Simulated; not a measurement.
# Sr4Cl6O: ³⁵Cl nuclear quadrupole resonance

Cell: a Materials Project structure (computed, not necessarily an observed phase), taken as it stands.

Space group P6_3mc (No. 186); a = 9.5017, c = 7.2381 Å, γ = 120.00°.

```
site  Wyckoff  site symmetry       x       y       z
 Sr1       6c            .m.  0.3934  0.1967  0.3951
 Sr7       2b            3m.  0.6667  0.3333  0.8262
 Cl9       6c            .m.  0.7181  0.8591  0.2858
Cl13       6c            .m.  0.4663  0.9326  0.6075
   O       2b            3m.  0.3333  0.6667  0.9998
```

One atom of each set is listed.

Method: Kohn–Sham DFT, PBE, plane waves and PAW, scalar-relativistic, 420 eV cutoff, Γ-centred 3×3×3 k-points, Fermi–Dirac smearing 0.02 eV.

³⁵Cl: I = 3/2, Q = -81.12 mb (year-2017 value). Static lattice, zero field.

Question: At which frequencies do the ³⁵Cl NQR lines lie?

Answer: For I = 3/2 there is one line, ν = (|C_Q|/2)(1 + η²/3)^½.

```json
{"site": "Cl9", "atoms": "6", "V_zz (10²¹ V/m²)": "-1.40", "C_Q (MHz)": "2.74", "η": "0.13", "line frequencies (MHz)": "1.37"}
{"site": "Cl13", "atoms": "6", "V_zz (10²¹ V/m²)": "1.82", "C_Q (MHz)": "-3.56", "η": "0.10", "line frequencies (MHz)": "1.79"}
```

Question: And for 37Cl (I = 3/2, Q = -63.93 mb) on Cl13?

Answer: C_Q scales with Q to -2.81 MHz, with lines at 1.41 MHz.

Without spin–orbit coupling (the program notes it for Sr) the gradients can shift by some per cent, and by up to a factor of two, as the program warns.

The run took 41 s of wall time (41 s of CPU time) and 0.9 GiB at its peak, on 1 thread of AMD EPYC 9R14 (Zen 4) (x86_64; 16 cores open to the job, memory cap 2.5 GiB, no GPU), a shared host with a load of 1.1 a core.
